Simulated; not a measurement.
# Energy landscape near a CaTl structure

Theory: DFT PBE, scalar-relativistic, plane waves, PAW.

Settings: cutoff 420 eV, Γ-centred mesh 12×12×12 on the computed 2-atom cell, Gaussian smearing of 0.10 eV; no spin polarisation.

Reference cell:

```
Ca Tl
1.0
     3.84700    0.00000    0.00000
     0.00000    3.84700    0.00000
     0.00000    0.00000    3.84700
Ca Tl
1 1
Direct
  0.00000 0.00000 0.00000
  0.50000 0.50000 0.50000
```

Each variant moves atoms of this cell by the vectors given, if any (Å), and then applies a symmetric strain (tensor components, Cartesian axes). The reference cell isn't relaxed at this level. Energies are per atom at zero smearing, counted from the lowest variant. Pressure is positive in compression.

1. strain (xx yy zz yz xz xy, %) -1.63 -1.63 -1.63 0.00 0.00 0.00
2. strain (xx yy zz yz xz xy, %) -1.83 -1.83 -1.83 0.00 0.00 0.00
3. strain (xx yy zz yz xz xy, %) -0.28 -0.28 -0.28 0.00 0.00 0.00
4. strain (xx yy zz yz xz xy, %) 0.60 0.60 0.60 0.00 0.00 0.00

| variant | ΔE (meV/atom) | P (GPa) | largest force (eV/Å) | gap on mesh (eV) | space group |
| --- | --- | --- | --- | --- | --- |
| 1 | 23.9 | 3.48 | 0.00 | 0 | Pm-3m |
| 2 | 27.6 | 3.76 | 0.00 | 0 | Pm-3m |
| 3 | 5.8 | 1.73 | 0.00 | 0 | Pm-3m |
| 4 | ? | ? | ? | ? | ? |

Problem. Give the withheld rows.

Solution.
| variant | ΔE (meV/atom) | P (GPa) | largest force (eV/Å) | gap on mesh (eV) | space group |
| --- | --- | --- | --- | --- | --- |
| 4 | 0.0 | 0.77 | 0.00 | 0 | Pm-3m |

Spin-orbit coupling is left out, which matters for the bands of heavy elements.

Cost: 4 timed runs behind this (PBE single point; inputs of 2 atoms) took 3.9 to 4.8 s of wall time each, on one thread (processor not recorded). The program was a development build.
